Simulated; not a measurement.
**Ca4H12Rh3: a single-point run**

The task is a single point on Ca4H12Rh3 that gives the gradients at the nuclei.

Program: an electronic-structure code. Level of theory: DFT, PBE, plane-wave PAW, default files, scalar-relativistic. These are calculated values, not measurements.

## (1) The structure to begin with

It takes space group Im-3m (No. 229, cubic). Conventional cell: a = 7.270 Å, b = 7.270 Å, c = 7.270 Å, α = 90.00°, β = 90.00°, γ = 90.00°. Ca (site symmetry -3m) has 12 H at 2.57 Å as nearest neighbours. H (site symmetry 4mm) is surrounded by 1 Rh at 1.69 Å. H (site symmetry -4m2) is surrounded by 2 Rh at 1.82 Å and 4 Ca at 2.57 Å. Rh (site symmetry 4/mmm) is surrounded by 6 H at 1.69 to 1.82 Å.

As a file:

```
CELL_PARAMETERS angstrom
-3.63525 3.63525 3.63525
3.63525 -3.63525 3.63525
3.63525 3.63525 -3.63525
ATOMIC_POSITIONS crystal
Ca 0.00000 0.00000 0.50000
Ca 0.00000 0.50000 0.00000
Ca 0.50000 0.00000 0.00000
Ca 0.50000 0.50000 0.50000
H 0.73282 0.73282 0.00000
H 0.26718 0.00000 0.26718
H 0.00000 0.26718 0.26718
H 0.26718 0.26718 0.00000
H 0.73282 0.00000 0.73282
H 0.00000 0.73282 0.73282
H 0.75000 0.25000 0.50000
H 0.75000 0.50000 0.25000
H 0.50000 0.25000 0.75000
H 0.25000 0.50000 0.75000
H 0.25000 0.75000 0.50000
H 0.50000 0.75000 0.25000
Rh 0.00000 0.50000 0.50000
Rh 0.50000 0.50000 0.00000
Rh 0.50000 0.00000 0.50000
```

## (2) Running it

File input.yaml:

```yaml
crystal:
  lattice:
    - [-3.6352479833, 3.6352479833, 3.6352479833]
    - [3.6352479833, -3.6352479833, 3.6352479833]
    - [3.6352479833, 3.6352479833, -3.6352479833]
  atoms:
    - { symbol: Ca, position: [0.0, 0.0, 0.5] }
    - { symbol: Ca, position: [0.0, 0.5, 0.0] }
    - { symbol: Ca, position: [0.5, 0.0, 0.0] }
    - { symbol: Ca, position: [0.5, 0.5, 0.5] }
    - { symbol: H, position: [0.73282306, 0.73282306, 0.0] }
    - { symbol: H, position: [0.26717694, 0.0, 0.26717694] }
    - { symbol: H, position: [0.0, 0.26717694, 0.26717694] }
    - { symbol: H, position: [0.26717694, 0.26717694, 0.0] }
    - { symbol: H, position: [0.73282306, 0.0, 0.73282306] }
    - { symbol: H, position: [0.0, 0.73282306, 0.73282306] }
    - { symbol: H, position: [0.75, 0.25, 0.5] }
    - { symbol: H, position: [0.75, 0.5, 0.25] }
    - { symbol: H, position: [0.5, 0.25, 0.75] }
    - { symbol: H, position: [0.25, 0.5, 0.75] }
    - { symbol: H, position: [0.25, 0.75, 0.5] }
    - { symbol: H, position: [0.5, 0.75, 0.25] }
    - { symbol: Rh, position: [0.0, 0.5, 0.5] }
    - { symbol: Rh, position: [0.5, 0.5, 0.0] }
    - { symbol: Rh, position: [0.5, 0.0, 0.5] }
kpoints:
  mp_grid: { grid: [7, 7, 7] }
scf:
  occupations: { method: fermi_dirac, width: 0.05 }
  mixing: { algorithm: anderson, beta: 0.001, ndim: 1 }
  max_iter: 50
hamiltonian:
  xc: pbe
  pseudopotentials: { kind: paw }
output:
  forces: true
  stress: true
  populations: true
  efg:
    quadrupole_moments_barn: { Ca: -0.0408, H: 0.00285783 }
    contact_densities: true
```

Command:

```
$ dft run input.yaml --threads 1 --pin off --max-ram 2560MiB --backend cpu --events-out ev --progress --plain --runs-dir out
```

What happens when this is run?

The run converged and reported no error, with warnings (gradients without spin orbit). That alone doesn't make the input a sound one.

In the input, scf.mixing.algorithm is anderson; scf.mixing.beta is 0.001; scf.mixing.ndim is 1. The risk: mixing too weak. The residual crept for many cycles and then fell at once, which so weak a step can't do by itself: the program changed its mixing. Several mixing settings were changed at once, so this run can't tell how much each is to blame.

Run again and compare: delete scf.mixing.algorithm, scf.mixing.beta and scf.mixing.ndim (the default then holds).

Of two timed runs behind this (inputs of 19 atoms), the shorter took 24 s of wall time and the longer 2.1 min, on one thread of Arm Neoverse V1. The hosts were shared, and the program was a development build.
